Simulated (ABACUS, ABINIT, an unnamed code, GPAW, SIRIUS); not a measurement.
# TiAu: programs and potentials compared

```
Au Ti
1.0
     3.25400    0.00000    0.00000
     0.00000    3.25400    0.00000
     0.00000    0.00000    3.25400
Au Ti
1 1
Direct
  0.00425 0.98622 0.00739
  0.50773 0.50290 0.50176
```

Atoms were shifted at random by some hundredths of an Å from the given cell, which wasn't relaxed again for these runs.

Alike in all runs: task single point; functional PBEsol; k mesh 8 × 8 × 8; occupations fermi-dirac, width 0.05 eV; no spin polarisation; no spin-orbit coupling. Pressure is positive in compression and, in plane waves, holds the error of the finite cutoff.

```tsv
program and potentials	plane-wave cutoff (eV)	notes	band gap (eV)	pressure (GPa)	largest force (eV/Å)	energy over the undisturbed cell (meV/atom)
ABACUS, PseudoDojo NC SR 0.4.1 PBEsol standard, plane waves	1143	15.5 valence electrons an atom on average	?	?	?	?
SIRIUS, PseudoDojo 0.4.1 PBEsol standard (scalar relativistic)	1152	15.5 valence electrons an atom on average	no gap	-4.99	0.135	-
GPAW, PAW data sets generated for this functional	600	11.5 valence electrons an atom on average	no gap	-4.34	0.149	2.14
unnamed code, all-electron LAPW, scalar-relativistic	-	-	no gap	-4.86	0.136	-
ABINIT, PseudoDojo NC SR PBEsol v0.4.1 standard	1143	15.5 valence electrons an atom on average	no gap	-4.99	0.135	1.95
```

Q: Estimate from the other rows what the run with ABACUS, PseudoDojo NC SR 0.4.1 PBEsol standard, plane waves gave.

A: No band gap; pressure -5.01 GPa; largest force 0.136 eV/Å; energy over the undisturbed cell 1.95 meV/atom. The other rows, which needn't bracket it: pressure -4.99 to -4.34; largest force 0.135 to 0.149; energy over the undisturbed cell 1.95 to 2.14.

Wall times with 2 atoms in the input: PBEsol single point in the unnamed code, 2.3 min on one thread. The hosts were shared, and the unnamed code was a development build.
